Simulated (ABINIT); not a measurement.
# YN (F-43m) in ABINIT: a series of runs, part 3 of 3

ABINIT 10.8.3 (patched build).

## 5. Single point, AM05

The input, run.abi:

```
pp_dirpath "./"
pseudos "Y.GGA_PBE-JTH.xml, N.GGA_PBE-JTH.xml"

acell 3*1.0 Angstrom
rprim
     0.0000000000     2.6479930000     2.6479930000
     2.6479930000     0.0000000000     2.6479930000
     2.6479930000     2.6479930000     0.0000000000
ntypat 2
znucl 39 7
natom 2
typat 1 2
xred
     0.0000000000     0.0000000000     0.0000000000
     0.2500000000     0.2500000000     0.2500000000

ecut 31.0
pawecutdg 53.0
pawxcdev 0

kptopt 1
ngkpt 9 9 9
nshiftk 1
shiftk 0.0 0.0 0.0

ixc -120135

nband 12
occopt 3
tsmear 0.05 eV

nstep 100
tolvrs 1.0e-9

iomode 3
prtwf 0
prtden 0
prteig 0
prtebands 0
enunit 2
```

Potentials or basis: JTH PAW PBE v2.0.

Command:

```sh
> abinit run.abi > log 2>&1
```

run.abo:

```text
.Version 10.8.3 of ABINIT
 Symmetries : space group F-4 3 m (#216); Bravais cF (face-center cubic)
================================================================================
 Values of the parameters that define the memory need of the present run
     intxc =       0    ionmov =       0      iscf =      17    lmnmax =      18
     lnmax =       6     mgfft =      36  mpssoang =       3    mqgrid =    3001
     natom =       2  nloc_mem =       2    nspden =       1   nspinor =       1
    nsppol =       1      nsym =      24    n1xccc =       1    ntypat =       2
    occopt =       3   xclevel =       2
       mpw =        2081          nfft =       46656          nkpt =          35
 PAW method is used; the additional fine FFT grid is defined by:
   mgfftf=        48    nfftf =    110592
================================================================================
================================================================================

--------------------------------------------------------------------------------
------------- Echo of variables that govern the present computation ------------
--------------------------------------------------------------------------------
 -outvars: echo values of preprocessed input variables --------
            acell      1.8897261259E+00  1.8897261259E+00  1.8897261259E+00 Bohr
              amu      8.89058500E+01  1.40067400E+01
             ecut      3.10000000E+01 Hartree
           enunit           2
              ixc     -120135
         kptrlatt        9    0    0      0    9    0      0    0    9
          kptrlen      6.36902872E+01
            natom           2
            nband          12
            ngfft          36      36      36
          ngfftdg          48      48      48
             nkpt          35
            nstep         100
             nsym          24
           ntypat           2
           occopt           3
        pawecutdg      5.30000000E+01 Hartree
         pawxcdev           0
           prtden           0
        prtebands           0
           prteig           0
            prtwf           0
            rprim      0.0000000000E+00  2.6479930000E+00  2.6479930000E+00
                       2.6479930000E+00  0.0000000000E+00  2.6479930000E+00
                       2.6479930000E+00  2.6479930000E+00  0.0000000000E+00
          spgroup         216
           tolvrs      1.00000000E-09
           tsmear      1.83746611E-03 Hartree
            typat      1  2
           useylm           1
           xangst      0.0000000000E+00  0.0000000000E+00  0.0000000000E+00
                       1.3239965000E+00  1.3239965000E+00  1.3239965000E+00
            xcart      0.0000000000E+00  0.0000000000E+00  0.0000000000E+00
                       2.5019907767E+00  2.5019907767E+00  2.5019907767E+00
             xred      0.0000000000E+00  0.0000000000E+00  0.0000000000E+00
                       2.5000000000E-01  2.5000000000E-01  2.5000000000E-01
            znucl       39.00000    7.00000

================================================================================

 chkinp: Checking input parameters for consistency.

================================================================================
== DATASET  1 ==================================================================

--- !DatasetInfo
iteration_state: {dtset: 1, }
dimensions: {natom: 2, nkpt: 35, mband: 12, nsppol: 1, nspinor: 1, nspden: 1, mpw: 2081, }
cutoff_energies: {ecut:  31.0, pawecutdg:  53.0, }
electrons: {nelect:   1.60000000E+01, charge:   0.00000000E+00, occopt:   3.00000000E+00, tsmear:   1.83746611E-03, }
meta: {optdriver: 0, ionmov: 0, optcell: 0, iscf: 17, paral_kgb: 0, }
...

 Real(R)+Recip(G) space primitive vectors, cartesian coordinates (Bohr,Bohr^-1):
[... 90 lines left out ...]
- [  5.04469265E-30,   4.20391054E-30,  -1.34525137E-29, ]
force_length_stats: {min:   1.49696998E-29, max:   1.49696998E-29, mean:   1.49696998E-29, }
...

 Integrated electronic density in atomic spheres:
 ------------------------------------------------
 Atom  Sphere_radius  Integrated_density
    1        2.22007          8.12588097
    2        1.20497          2.47064355

================================================================================

 ----iterations are completed or convergence reached----

 Mean square residual over all n,k,spin=   15.489E-08; max=  38.965E-06
 reduced coordinates (array xred) for    2 atoms
       0.000000000000      0.000000000000      0.000000000000
       0.250000000000      0.250000000000      0.250000000000
 rms dE/dt=  5.0253E-29; max dE/dt=  6.7316E-29; dE/dt below (all hartree)
    1      -0.000000000000     -0.000000000000      0.000000000000
    2       0.000000000000      0.000000000000     -0.000000000000

 cartesian coordinates (angstrom) at end:
    1      0.00000000000000     0.00000000000000     0.00000000000000
    2      1.32399650000000     1.32399650000000     1.32399650000000

 cartesian forces (hartree/bohr) at end:
    1     -0.00000000000000    -0.00000000000000     0.00000000000000
    2      0.00000000000000     0.00000000000000    -0.00000000000000
 frms,max,avg= 8.6427602E-30 1.3452514E-29   0.000E+00  0.000E+00  0.000E+00 h/b

 cartesian forces (eV/Angstrom) at end:
    1     -0.00000000000000    -0.00000000000000     0.00000000000000
    2      0.00000000000000     0.00000000000000    -0.00000000000000
 frms,max,avg= 4.4442860E-28 6.9175607E-28   0.000E+00  0.000E+00  0.000E+00 e/A
 length scales=  1.889726125908  1.889726125908  1.889726125908 bohr
              =  1.000000000000  1.000000000000  1.000000000000 angstroms
 Fermi (or HOMO) energy (hartree) =   0.26718   Average Vxc (hartree)=  -0.36941
 Eigenvalues (hartree) for nkpt=  35  k points:
 kpt#   1, nband= 12, wtk=  0.00137, kpt=  0.0000  0.0000  0.0000 (reduced coord)
  -1.25097   -0.51333   -0.51333   -0.51333   -0.20250    0.17197    0.17197    0.17197
   0.30218    0.42583    0.42583    0.53988
      occupation numbers for kpt#   1
   2.00000    2.00000    2.00000    2.00000    2.00000    2.00000    2.00000    2.00000
   0.00000    0.00000    0.00000    0.00000
 prteigrs : prtvol=0 or 1, do not print more k-points.

 Fermi (or HOMO) energy (eV) =   7.27039   Average Vxc (eV)= -10.05203
 Eigenvalues (   eV  ) for nkpt=  35  k points:
 kpt#   1, nband= 12, wtk=  0.00137, kpt=  0.0000  0.0000  0.0000 (reduced coord)
 -34.04066  -13.96847  -13.96847  -13.96847   -5.51030    4.67941    4.67941    4.67941
   8.22265   11.58747   11.58747   14.69096
 prteigrs : prtvol=0 or 1, do not print more k-points.

--- !EnergyTerms
iteration_state     : {dtset: 1, }
comment             : Components of total free energy in Hartree
kinetic             :  1.67097834514003E+01
hartree             :  9.69356373978860E+00
xc                  : -1.05610160591924E+01
Ewald energy        : -3.78500006170541E+01
psp_core            :  1.16051856322974E+00
local_psp           : -3.91013218845178E+01
PAW spherical_terms :  1.11932403322100E+01
internal            : -4.87552324741357E+01
'-kT*entropy'       : -2.47464103952852E-12
total_energy        : -4.87552324741381E+01
total_energy_eV     : -1.32669746236637E+03
...

--- !EnergyTermsDC
iteration_state     : {dtset: 1, }
comment             : '"Double-counting" decomposition of free energy'
band_energy         : -4.87454445568046E+00
Ewald energy        : -3.78500006170541E+01
psp_core            :  1.16051856322974E+00
xc_dc               : -9.57594098564578E+00
PAW spherical_terms :  2.38473682072429E+00
internal            : -4.87552306744263E+01
'-kT*entropy'       : -2.47464103952852E-12
total_energy_dc     : -4.87552306744288E+01
total_energy_dc_eV  : -1.32669741339378E+03
...

--- !EnergyTermsWithPAWCore
iteration_state     : {dtset: 1, }
comment             : 'Components of total free energy, including PAW core contributions'
Total energy        : -3.43629603241917E+03
Total energy DC     : -3.43629603061946E+03
Total energy (eV)   : -9.35063785936901E+04
Total energy DC (eV): -9.35063785447175E+04
...

 Cartesian components of stress tensor (hartree/bohr^3)
  sigma(1 1)=  1.42897527E-04  sigma(3 2)=  0.00000000E+00
  sigma(2 2)=  1.42897527E-04  sigma(3 1)=  0.00000000E+00
  sigma(3 3)=  1.42897527E-04  sigma(2 1)=  0.00000000E+00

-Cartesian components of stress tensor (GPa)         [Pressure= -4.2042E+00 GPa]
- sigma(1 1)=  4.20419040E+00  sigma(3 2)=  0.00000000E+00
- sigma(2 2)=  4.20419040E+00  sigma(3 1)=  0.00000000E+00
- sigma(3 3)=  4.20419040E+00  sigma(2 1)=  0.00000000E+00

== END DATASET(S) ==============================================================
================================================================================

 -outvars: echo values of variables after computation  --------
            acell      1.8897261259E+00  1.8897261259E+00  1.8897261259E+00 Bohr
           etotal     -4.8755230674E+01
            fcart     -5.0446926509E-30 -4.2039105424E-30  1.3452513736E-29
                       5.0446926509E-30  4.2039105424E-30 -1.3452513736E-29
            rprim      0.0000000000E+00  2.6479930000E+00  2.6479930000E+00
                       2.6479930000E+00  0.0000000000E+00  2.6479930000E+00
                       2.6479930000E+00  2.6479930000E+00  0.0000000000E+00
           strten      1.4289752737E-04  1.4289752737E-04  1.4289752737E-04
                       0.0000000000E+00  0.0000000000E+00  0.0000000000E+00
           xangst      0.0000000000E+00  0.0000000000E+00  0.0000000000E+00
                       1.3239965000E+00  1.3239965000E+00  1.3239965000E+00
             xred      0.0000000000E+00  0.0000000000E+00  0.0000000000E+00
                       2.5000000000E-01  2.5000000000E-01  2.5000000000E-01
 Calculation completed.
```

Run time: 31 s. Hardware: 1 thread of Arm Neoverse V2, shared host; peak memory 0.14 GiB.

What came out:

```
Free energy                                           : -1326.6974 eV
Pressure                                              : -4.2 GPa
Band gap on the k mesh                                : 2.09 eV, indirect (least direct gap 2.29 eV)
Valence electrons inside the program's atomic spheres : Y 8.13; N 2.47
```

Levels at points of the mesh, in eV from the valence-band top:
```
           k point  band 5  band 6  band 7  band 8  band 9  band 10  band 11  band 12
(0.00, 0.00, 0.00)  -11.64   -1.45   -1.45   -1.45    2.09     5.46     5.46     8.56
```

Caveat: the PAW data sets were made with another functional, which shifts forces and pressure a little; an odd mesh through Γ misses points on the zone boundary, where band edges often lie.

## 6. Single point, r2SCAN

run.abi: that of step 5 with these lines changed.

```diff
@@ -18,3 +18,2 @@
 pawecutdg 53.0
-pawxcdev 0
 
@@ -25,3 +24,5 @@
 
-ixc -120135
+ixc -497498
+usekden 1
+pawxcdev 0
 
@@ -32,3 +33,3 @@
 nstep 100
-tolvrs 1.0e-9
+tolvrs 1.0e-7
```

Potentials or basis: JTH PAW PBE v2.0.

Command:

```sh
> abinit run.abi > log 2>&1
```

Wall time 83 s (1 thread of Arm Neoverse V2, shared host); peak memory 0.17 GiB.

The run converged. Its results:

```
Free energy                                           : -976.8195 eV
Pressure                                              : 1.0 GPa
Band gap on the k mesh                                : 2.46 eV, indirect (least direct gap 2.66 eV)
Valence electrons inside the program's atomic spheres : Y 8.11; N 2.49
```

Levels at points of the mesh, in eV from the valence-band top:
```
           k point  band 6  band 7  band 8  band 9  band 10  band 11
(0.00, 0.00, 0.00)   -1.47   -1.47   -1.47    2.46     5.96     5.96
```

Caveat: totals of a meta-GGA on PAW files have another zero than those of a GGA; the PAW data sets were made with another functional, which shifts forces and pressure a little; an odd mesh through Γ misses points on the zone boundary, where band edges often lie.

## 7. The runs side by side

```csv
level,gap on the mesh (eV),pressure (GPa)
PBEsol,2.00,-4.5
RPBE,2.20,1.1
BLYP,2.32,2.2
AM05,2.09,-4.2
r2SCAN,2.46,1.0
```

Alike in all rows: task single point; potentials or basis JTH PAW PBE v2.0; no spin polarisation; cell as given; k mesh 9 × 9 × 9; cutoff (eV) 844; smearing fermi-dirac 0.05 eV.

On the cell as given the gap runs from 2.00 eV (PBEsol) to 2.46 eV (r2SCAN). The pressure there spans -4.5 GPa (PBEsol) to 2.2 GPa (BLYP); a positive pressure means that this level wants a larger cell, a negative one a smaller.

Caveats: the PAW data sets were made with another functional, which shifts forces and pressure a little; an odd mesh through Γ misses points on the zone boundary, where band edges often lie; totals of a meta-GGA on PAW files have another zero than those of a GGA (some runs).

Absolute energies hang on the potentials; compare differences alone.
